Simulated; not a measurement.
RbNO₃: what symmetry allows forces and stress to be

```yaml
crystal:
  lattice:
    - [2.89129, 1.66929, 3.49618]
    - [-2.89129, 1.66929, 3.49618]
    - [0.00000, -3.33857, 3.49618]
  atoms:
    - { symbol: Rb, position: [0.48265, 0.48265, 0.48265] }
    - { symbol: N, position: [0.96651, 0.96651, 0.96651] }
    - { symbol: O, position: [0.09059, 0.73676, 0.09059] }
    - { symbol: O, position: [0.73676, 0.09059, 0.09059] }
    - { symbol: O, position: [0.09059, 0.09059, 0.73676] }
```

Method: DFT r2SCAN, scalar-relativistic, plane waves, PAW.

Settings: cutoff 500 eV, Γ-centred mesh 6×6×6 on the computed 5-atom cell, Gaussian smearing of 0.02 eV; no spin polarisation.

This distorted cell has space group R3m, with 6 operations.

Q: Without a calculation: in which directions can each atom feel a force?

A: A force must be left unchanged by every operation that keeps its atom in place, so it lies in the space that those operations leave fixed. Atoms that the group maps onto each other feel forces of one size.
```
atom site symmetry operations at the site equivalent to atom allowed force (Cartesian)
 Rb1             3m                       6                   1                    along (0.00, 0.00, 1.00)
  N2             3m                       6                   2                    along (0.00, 0.00, 1.00)
  O3             .m                       2                   3   in the plane normal to (0.50, 0.87, 0.00)
  O4             .m                       2                   3  in the plane normal to (-0.50, 0.87, 0.00)
  O5             .m                       2                   3   in the plane normal to (1.00, 0.00, 0.00)
```

That leaves 4 independent force components of 15, tied by 1 condition that the forces sum to zero, so 3 remain. A relaxation in this cell that keeps the symmetry moves the atoms in these directions alone.

Q: And the stress tensor?

A: It must be invariant under the point group, which leaves 2 independent components: yz, xz, xy vanish; xx = yy.

Q: Do the computed values obey this?

A: Yes. Forces (eV/Å):
```
Rb1  0.000  0.000  0.279
N2   0.000  0.000  1.696
O3   5.522 -3.188 -0.658
O4  -5.522 -3.188 -0.658
O5   0.000  6.376 -0.658
```

Stress (GPa, compression positive, xx yy zz yz xz xy): 16.75 16.75 -1.20 0.00 0.00 0.00. The program imposes the same operations on density, forces and stress, so this confirms the analysis and is no independent test of the calculation.

Cost: 1 run of about 0.26 core-minutes, on Arm Neoverse V2 (shared hosts).